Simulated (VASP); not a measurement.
# TmZn (Pm-3m) in VASP: electric field gradients with r2SCAN

Aim: the electric field gradients of TmZn with r2SCAN.

All numbers are computed with VASP 6.6.1; they aren't measurements. Logs are shortened: lines on timing, memory, paths and dates and some standing lists are left out, and cuts for length are marked.

### Step 1. The crystal as given

It takes space group Pm-3m (No. 221, cubic). Conventional cell: a = 3.494 Å, b = 3.494 Å, c = 3.494 Å, α = 90.00°, β = 90.00°, γ = 90.00°. Around Tm (site symmetry m-3m) lie 8 Zn at 3.03 Å. Zn (site symmetry m-3m) is surrounded by 8 Tm at 3.03 Å.

The cell comes from a database or a generator and needn't be the stable form of this composition.

### Step 2. Electric field gradients, r2SCAN, collinear spin, typed start

The input, POSCAR:

```
TmZn
1.0
    3.4937339800      0.0000000000      0.0000000000
    0.0000000000      3.4937339800      0.0000000000
    0.0000000000      0.0000000000      3.4937339800
Tm Zn
1 1
Direct
    0.0000000000      0.0000000000      0.0000000000
    0.5000000000      0.5000000000      0.5000000000
```

The input, INCAR.step1:

```
SYSTEM = TmZn
ALGO = Normal
EDIFF = 1E-4
ENCUT = 520
GGA = PE
ISMEAR = -1
ISPIN = 2
LASPH = .TRUE.
LCHARG = .FALSE.
LMAXMIX = 6
LREAL = .FALSE.
LWAVE = .TRUE.
MAGMOM = 2 0
NBANDS = 28
NELM = 150
PREC = Accurate
SIGMA = 0.05
```

The input, INCAR.step2:

```
SYSTEM = TmZn
ALGO = Normal
EDIFF = 1E-8
ENCUT = 520
ISIF = 2
ISMEAR = -1
ISPIN = 2
ISTART = 1
LASPH = .TRUE.
LCHARG = .FALSE.
LEFG = .TRUE.
LMAXMIX = 6
LMIXTAU = .TRUE.
LORBIT = 11
LREAL = .FALSE.
LWAVE = .FALSE.
MAGMOM = 2 0
METAGGA = R2SCAN
NBANDS = 28
NELM = 150
PREC = Accurate
SIGMA = 0.05
```

The input, KPOINTS:

```
k-points
0
G
  9 9 9
  0 0 0
```

Potentials or basis: VASP PAW PBE potentials, release 64 (Tm, Zn).

Started as:

```console
$ cat potpaw_PBE.64/Tm/POTCAR potpaw_PBE.64/Zn/POTCAR > POTCAR
$ cp INCAR.step1 INCAR
$ mpirun -np 1 vasp_std > vasp.out
$ cp INCAR.step2 INCAR
$ mpirun -np 1 vasp_std > vasp.out
```

OUTCAR:

```text
SYSTEM = TmZn
   EDIFF = 1E-8
   ENCUT = 520
   ISIF = 2
   ISMEAR = -1
   ISPIN = 2
   ISTART = 1
   LASPH = .TRUE.
   LORBIT = 11
   LREAL = .FALSE.
   METAGGA = R2SCAN
   NELM = 150
   PREC = Accurate

 ion  position               nearest neighbor table
   1  0.000  0.000  0.000-   2 3.03   2 3.03   2 3.03   2 3.03   2 3.03   2 3.03   2 3.03   2 3.03

   2  0.500  0.500  0.500-   1 3.03   1 3.03   1 3.03   1 3.03   1 3.03   1 3.03   1 3.03   1 3.03

  LATTYP: Found a simple cubic cell.
 ALAT       =     3.4937339800

  Lattice vectors:

 A1 = (   3.4937339800,   0.0000000000,   0.0000000000)
 A2 = (   0.0000000000,   3.4937339800,   0.0000000000)
 A3 = (   0.0000000000,   0.0000000000,   3.4937339800)

Analysis of symmetry for initial positions (statically):
=====================================================================
 Subroutine PRICEL returns:
 Original cell was already a primitive cell.

 Routine SETGRP: Setting up the symmetry group for a
 simple cubic supercell.

 Subroutine GETGRP returns: Found 48 space group operations
 (whereof 48 operations were pure point group operations)
 out of a pool of 48 trial point group operations.

The static configuration has the point symmetry O_h .

Analysis of symmetry for dynamics (positions and initial velocities):
=====================================================================
 Subroutine PRICEL returns:
 Original cell was already a primitive cell.

 Routine SETGRP: Setting up the symmetry group for a
 simple cubic supercell.

 Subroutine GETGRP returns: Found 48 space group operations
 (whereof 48 operations were pure point group operations)
 out of a pool of 48 trial point group operations.

The dynamic configuration has the point symmetry O_h .

Analysis of structural, dynamic, and magnetic symmetry:
=====================================================================
 Subroutine PRICEL returns:
 Original cell was already a primitive cell.

 Routine SETGRP: Setting up the symmetry group for a
 simple cubic supercell.

 Subroutine GETGRP returns: Found 48 space group operations
 (whereof 48 operations were pure point group operations)
 out of a pool of 48 trial point group operations.

The overall configuration has the point symmetry O_h .

 Subroutine INISYM returns: Found 48 space group operations
 (whereof 48 operations are pure point group operations),
 and found     1 'primitive' translations

----------------------------------------------------------------------------------------

                                     Primitive cell

  volume of cell :      42.6451

  direct lattice vectors                    reciprocal lattice vectors
     3.493733980  0.000000000  0.000000000     0.286226715  0.000000000  0.000000000
     0.000000000  3.493733980  0.000000000     0.000000000  0.286226715  0.000000000
     0.000000000  0.000000000  3.493733980     0.000000000  0.000000000  0.286226715

  length of vectors
     3.493733980  3.493733980  3.493733980     0.286226715  0.286226715  0.286226715

  position of ions in fractional coordinates (direct lattice)
     0.000000000  0.000000000  0.000000000
     0.500000000  0.500000000  0.500000000

  ion indices of the primitive-cell ions
   primitive index   ion index
                 1           1
                 2           2

----------------------------------------------------------------------------------------

 KPOINTS: k-points

Automatic generation of k-mesh.
 Grid dimensions read from file:
 generate k-points for:    9    9    9

 Generating k-lattice:

  Cartesian coordinates                     Fractional coordinates (reciprocal lattice)
[... 62 lines left out ...]
   EDIFFG = 0.1E-06   stopping-criterion for IOM
   NSW    =      0    number of steps for IOM
   IBRION =     -1    ionic relax: 0-MD 1-quasi-New 2-CG
   NFREE  =      0    steps in history (QN), initial steepest desc. (CG)
   ISIF   =      2    stress and relaxation
   ISYM   =      2    0-nonsym 1-usesym 2-fastsym
   POTIM  = 0.5000    time-step for ionic-motion
   TEBEG  =    0.0;   TEEND  =   0.0 temperature during run
   PSTRESS=    0.0 pullay stress
   NELECT =      35.0000    total number of electrons
   NUPDOWN=      -1.0000    fix difference up-down
   EMIN   =  10.00;   EMAX   =-10.00  energy-range for DOS
   EFERMI =   0.00;   METHOD = LEGACY
   ISMEAR =    -1;   SIGMA  =   0.05  broadening in eV -4-tet -1-fermi 0-gaus
   EFERMI_NEDOS =   21; number of points for ismear=-14 and -15
   IALGO  =     38    algorithm
   IMIX   =      4    mixing-type and parameters
     AMIX     =   0.40;   BMIX     =  1.00
     AMIX_MAG =   1.60;   BMIX_MAG =  1.00
  volume/ion in A,a.u.               =      21.32       143.89
  Fermi-wavevector in a.u.,A,eV,Ry     =   1.532761  2.896498 31.964919  2.349355
  Thomas-Fermi vector in A             =   2.639922
   LORBIT       =     11    0 simple, 1 ext, 2 COOP (PROOUT), +10 PAW based schemes
   METAGGA = R2SCAN    functional components
   LHFCALC =     F    Hartree Fock is set to
   AEXX    =    0.0000 exact exchange contribution
   IVDW    =     0    specifies the selected vdW correction
   LEPSILON=     F    determine dielectric tensor
   LRPA    =     F    only Hartree local field effects (RPA)
 spin polarized calculation
  energy-cutoff  :      520.00
  volume of cell :       42.65
 maximum number of plane-waves:      1189
 NGX is ok and might be reduce to    28
   NGX = 13   NGY = 13   NGZ = 13

 number of electron      35.0000041 magnetization       1.5815350

 Free energy of the ion-electron system (eV)
  ---------------------------------------------------
  ext. energy  EPLUGINS =         0.00000000
  ---------------------------------------------------
  free energy    TOTEN  =       -44.89321437 eV

  energy without entropy =      -44.81804361  energy(sigma->0) =      -44.85562899

 E-fermi :   2.6559     XC(G=0): -11.9366

 val. band max:        2.6553309463   @ k =   0.3333   0.2222   0.2222
 cond. band min:       2.6563200039   @ k =   0.4444   0.2222   0.0000
 fundamental gap:      0.0009890576
 Fermi energy:         2.6558890449

 spin component 1

 k-point     1 :       0.0000    0.0000    0.0000
  band No.  band energies     occupation
      1     -50.1750      1.00000
      2     -22.4714      1.00000
      3     -22.4714      1.00000
      4     -22.4714      1.00000
      5      -5.3074      1.00000
      6      -4.9147      1.00000
[... 733 lines left out ...]
     27      14.8006      0.00000
     28      16.4869      0.00000

 [... further k-points ...]

 spin component 2

 k-point     1 :       0.0000    0.0000    0.0000
  band No.  band energies     occupation
      1     -49.3298      1.00000
      2     -21.9207      1.00000
      3     -21.9206      1.00000
      4     -21.9206      1.00000
      5      -5.2363      1.00000
      6      -4.9205      1.00000
[... 733 lines left out ...]
     27      14.9326      0.00000
     28      16.6751      0.00000

 [... further k-points ...]

------------------------ aborting loop because EDIFF is reached ----------------------------------------

  FORCE on cell =-STRESS in cart. coord.  units (eV):
  Direction    XX          YY          ZZ          XY          YZ          ZX
  --------------------------------------------------------------------------------------
  -------------------------------------------------------------------------------------
  Total        0.5525701      0.5525701      0.5525701      0.0000000     -0.0000000     -0.0000000
  in kB       20.7600546     20.7600546     20.7600546      0.0000000     -0.0000000     -0.0000000
  external PRESSURE =      20.7600546 kB  Pullay stress =       0.0000000 kB

 VOLUME and BASIS-vectors are now :
 -----------------------------------------------------------------------------
  energy-cutoff  :      520.00
  volume of cell :       42.65
      direct lattice vectors                 reciprocal lattice vectors
     3.493733980  0.000000000  0.000000000     0.286226715  0.000000000  0.000000000
     0.000000000  3.493733980  0.000000000     0.000000000  0.286226715  0.000000000
     0.000000000  0.000000000  3.493733980     0.000000000  0.000000000  0.286226715

 POSITION                                       TOTAL-FORCE (eV/Angst)
 -----------------------------------------------------------------------------------
      0.00000      0.00000      0.00000         0.000000      0.000000      0.000000
      1.74687      1.74687      1.74687         0.000000      0.000000      0.000000
 -----------------------------------------------------------------------------------
    total drift:                               -0.000000      0.000000      0.000000

  FREE ENERGIE OF THE ION-ELECTRON SYSTEM (eV)
  ---------------------------------------------------
  free  energy   TOTEN  =       -44.8932143672 eV

  energy  without entropy=      -44.8180436100  energy(sigma->0) =      -44.85562899

 Electric field gradients (V/A^2)
---------------------------------------------------------------------
 ion       V_xx      V_yy      V_zz      V_xy      V_xz      V_yz
---------------------------------------------------------------------
   1      -0.000    -0.000     0.000     0.000    -0.000     0.000
   2      -0.000    -0.000    -0.000     0.000    -0.000    -0.000
---------------------------------------------------------------------

 Electric field gradients after diagonalization (V/A^2)
 (convention: |V_zz| > |V_xx| > |V_yy|)
----------------------------------------------------------------------
 ion       V_xx      V_yy      V_zz     asymmetry (V_yy - V_xx)/ V_zz
----------------------------------------------------------------------
   1       0.000    -0.000    -0.000       0.976
   2      -0.000    -0.000    -0.000      -0.170
----------------------------------------------------------------------

           NMR quadrupolar parameters

 Cq : quadrupolar parameter    Cq=e*Q*V_zz/h
 eta: asymmetry parameters     (V_yy - V_xx)/ V_zz
 Q  : nuclear electric quadrupole moment in mb (millibarn)
----------------------------------------------------------------------
 ion       Cq(MHz)       eta       Q (mb)
----------------------------------------------------------------------
   1      -0.000       0.976       1.000
   2      -0.000      -0.170       1.000
----------------------------------------------------------------------

 total charge

# of ion       s       p       d       f       tot
--------------------------------------------------
    1        2.164   5.957   0.415  12.344  20.880
    2        0.690   0.461   9.686   0.000  10.837
--------------------------------------------------
tot          2.853   6.418  10.101  12.344  31.717

 magnetization (x)

# of ion       s       p       d       f       tot
--------------------------------------------------
    1        0.006  -0.023   0.002   1.538   1.523
    2       -0.001   0.007  -0.004   0.000   0.002
--------------------------------------------------
tot          0.005  -0.016  -0.002   1.538   1.525
```

Wall time 5.6 min (1 thread of Intel Xeon Platinum 8488C (Sapphire Rapids), shared host); peak memory 0.25 GiB.

Results:

```
Free energy                                           : -44.8932 eV
Pressure                                              : 2.1 GPa
Band gap on the k mesh                                : none (metal or under the smearing width)
Net moment                                            : 1.58 μB per cell
Site moments                                          : Tm +1.52; Zn +0.00 μB
Valence electrons inside the program's atomic spheres : Tm 20.88; Zn 10.84
```

Electric field gradients, principal values (V/Å²):
| atom | Vxx | Vyy | Vzz |
| --- | --- | --- | --- |
| 1 Tm | 0.000 | 0.000 | 0.000 |
| 2 Zn | 0.000 | 0.000 | 0.000 |

Caveat: the magnetic or orbital state may not be the lowest; the PAW data sets were made with another functional, which shifts forces and pressure a little; spin-orbit coupling is left out, which moves the levels of the heavy elements; without U or exact exchange the f levels are misplaced, which can shift volumes. The state reached can hang on the start; a lower one may exist.
